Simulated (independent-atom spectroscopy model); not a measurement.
## Data sheet for CaCd₂Sb₂ from an independent-atom model

Density 5.937 g/cm³ (from a cell in the Crystallography Open Database); formula mass 508 g/mol; mass fractions Ca 7.9 %, Cd 44.2 %, Sb 47.9 %.

**Microprobe k-ratios.** k-ratios are calculated against notional pure-element standards by Monte Carlo with 8000 tracks; absorption is included, secondary fluorescence is not, and H to Be give no line.

Beam 20 keV at normal incidence, take-off angle 40°.

```
 line  mass share (%)  k-ratio  k / mass fraction  escaping fraction  mean depth (nm)
Ca Kα             7.9   0.0791               1.00               0.78              450
Cd Lα            44.2    0.437               0.99               0.81              450
Sb Lα            47.9    0.420               0.88               0.77              440
```

**Electron backscattering and penetration.** Monte Carlo simulation with 6000 electron tracks, free-atom Dirac elastic cross sections and the Joy-Luo stopping power; no straggling, secondaries or channelling.

Beam tilt 60° from the normal.

```
beam (keV)  backscatter coefficient  mean exit energy / beam energy  depth holding 99 % of tracks (nm)  median deposition depth (nm)  radius holding 90 % of exits (nm)
         7                     0.55                            0.79                                270                            69                                160
        10                     0.57                            0.80                                460                           120                                280
        15                     0.59                            0.81                                890                           230                                520
```

Of two timed runs behind this (inputs of 5 atoms), the shorter took 0.93 s of wall time and the longer 1 s, on one thread of Intel Xeon at 2.6 GHz (Ice Lake). The hosts were shared with other jobs.
